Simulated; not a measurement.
# KInTe$_{2}$: short molecular dynamics at 200 K

These are results of an electronic-structure code, DFT PBEsol, scalar-relativistic, plane waves, PAW, not measurements. The runs took a 420 eV cutoff, a shifted (0.5, 0.5, 0.5 steps) 2×2×2 mesh and Fermi–Dirac smearing (0.02 eV). The mesh is coarse. Spin–orbit coupling is left out, which matters for the heavy elements here. No spin polarisation.

16 atoms, starting at 1.00 times the perfect crystal's volume (space group I4/mcm, the cell as given, not relaxed at this level); Nosé–Hoover thermostat at 200 K, fixed cell; 19 steps of 1.5 fs. The run is short and not equilibrated.

First frame:

```xyz
16
Lattice="0.0000 0.0000 7.3120 8.5980 0.0000 0.0000 0.0000 8.5980 0.0000" Properties=species:S:1:pos:R:3 pbc="T T T"
K     0.0000    0.0000    1.8280
K     4.2990    4.2990    5.4840
K     0.0000    0.0000    5.4840
K     4.2990    4.2990    1.8280
In    0.0000    4.2990    1.8280
In    4.2990    0.0000    5.4840
In    4.2990    0.0000    1.8280
In    0.0000    4.2990    5.4840
Te    2.7906    1.5084    0.0000
Te    7.0896    5.8074    3.6560
Te    2.7906    7.0896    3.6560
Te    7.0896    2.7906    0.0000
Te    1.5084    2.7906    3.6560
Te    5.8074    7.0896    0.0000
Te    1.5084    5.8074    0.0000
Te    5.8074    1.5084    3.6560
```

```
Mean temperature over the second half                                                                                                                                                                                              : 163 K
Mean pressure over the second half (kinetic part included)                                                                                                                                                                         : 0.1 GPa
Mean potential energy above the perfect crystal (as given, at volume ratio 1; besides heat the difference comes from the crystal's own forces of up to 0.18 eV/Å; its own run had another smearing, without effect beside its gap) : 4 meV/atom
Drift of the conserved energy over the run                                                                                                                                                                                         : 0.0037 meV/atom
Mean-square drift of In from first to last step (mean shift of all atoms removed)                                                                                                                                                  : 0.00 Å²
Mean-square drift of K from first to last step (mean shift of all atoms removed)                                                                                                                                                   : 0.00 Å²
Mean-square drift of Te from first to last step (mean shift of all atoms removed)                                                                                                                                                  : 0.00 Å²
```

Pair distribution functions g(r), second half of the run, up to half the cell's height:

```csv
r (Å),In-In,In-Te,K-Te
2.65,0.0,0.0,0.0
2.75,0.0,10.7,0.0
2.85,0.0,16.2,0.0
2.95,0.0,0.3,0.0
3.05,0.0,0.0,0.0
3.15,0.0,0.0,0.0
3.25,0.0,0.0,0.0
3.35,0.0,0.0,0.0
3.45,0.0,0.0,0.0
3.55,3.8,0.0,1.9
```

Along the run (potential energy from its first value; pressure with the kinetic part):

```tsv
t (fs)	T (K)	ΔE_pot (meV/atom)	P (GPa)
0.0	200	0.0	0.2
1.5	200	0.0	0.2
3.0	200	0.1	0.2
4.5	199	0.2	0.2
6.0	197	0.3	0.2
7.5	196	0.5	0.2
9.0	194	0.8	0.2
10.5	191	1.1	0.2
12.0	188	1.4	0.2
13.5	185	1.8	0.2
15.0	182	2.2	0.1
16.5	178	2.7	0.1
18.0	174	3.1	0.1
19.5	170	3.6	0.1
21.0	166	4.1	0.1
22.5	162	4.7	0.1
24.0	157	5.2	0.1
25.5	153	5.8	0.1
27.0	148	6.3	0.1
28.5	144	6.9	0.1
```

Cost: 1 run of about 3.6 core-minutes (earlier runs that led there not counted), on Intel Xeon Platinum 8488C (Sapphire Rapids) (shared hosts).